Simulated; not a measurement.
## Ti3AlC2 (P6_3/mmc): electronic heat capacity and spin susceptibility from the density of states

These are results of DFT r2SCAN, scalar-relativistic, plane waves, PAW, not measurements.

Plane waves to 500 eV, a k mesh through Γ of 12×12×2 on the computed 12-atom cell and Gaussian smearing (0.10 eV); no spin polarisation.

Relaxed cell: P6_3/mmc, a = 3.069 Å, b = 3.069 Å, c = 18.632 Å, α = 90.00°, β = 90.00°, γ = 120.00°, 12 atoms in the primitive cell. Whether it is the stable form of this composition wasn't checked.

The density of states at the Fermi level is 3.283 states/eV in the cell of 12 atoms (2 formula units; both spins, tetrahedra on a 18×18×3 mesh). Averaged over bins of 0.1 eV the density runs from 2.8 to 3.6 states/eV within 0.2 eV of the Fermi level, so the figure hangs on the exact place of that level.

What Sommerfeld coefficient and Pauli susceptibility does this give?

Per formula unit N(E_F) = 1.641 states/eV. γ = (π²/3) k_B² N(E_F) N_A = 2.357 mJ/(mol K²) per state/eV, so γ = 3.9 mJ/(mol K²), a mole of formula units. χ_P = μ_B² N(E_F) N_A = 3.23×10⁻⁵ emu/mol per state/eV gives 5.3×10⁻⁵ emu/mol. This is the bare band result: a measured γ of the same phase is as a rule larger by a factor 1 + λ from phonons and spin fluctuations, the spin part of χ is larger by the Stoner factor, and a measured χ also holds orbital and core terms. N(E_F) at one energy is sensitive to the mesh where the density of states has sharp peaks.

Cost: 1 run of about 3.7 core-minutes, on Intel Xeon Processor @ 2.50GHz (Skylake/Cascade Lake) (shared hosts).